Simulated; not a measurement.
## LiH: the effect of functional

LiH:

```
CELL_PARAMETERS angstrom
0.00000 2.00922 2.00922
2.00922 0.00000 2.00922
2.00922 2.00922 0.00000
ATOMIC_POSITIONS crystal
Li 0.00000 0.00000 0.00000
H 0.50000 0.50000 0.50000
```

The cell isn't the ideal one: volume scaled by 0.96.

Alike in all runs:

| Quantity | Value |
| --- | --- |
| Program | unnamed code |
| Task | single point |
| Potentials or basis | all-electron LAPW, scalar-relativistic |
| Basis error allowed | 0.001 eV/atom |
| k mesh | 11 × 11 × 11 |
| Occupations | fermi-dirac, width 0.05 eV |
| Spin | no spin polarisation |

```csv
functional,cutoff,gap on the mesh (eV),pressure (GPa)
LDA,179 eV (chosen from the basis error),2.82,-2.9
PBEsol,180 eV (chosen from the basis error),2.95,-1.1
r2SCAN,181 eV (chosen from the basis error),?,?
```

Q: What does the run with functional r2SCAN give?

A: gap on the mesh 3.84 eV; pressure -0.3 GPa.

Caveats: an odd mesh through Γ misses points on the zone boundary, where band edges often lie.

Wall-clock times with 2 atoms in the input: LDA single point, 1.5 s; PBEsol single point, 1.6 s; r2SCAN single point, 2.2 s. They ran on one thread of Arm Neoverse V1. The times give a sense of scale, and aren't a controlled comparison. The hosts were shared, and the program was a development build.
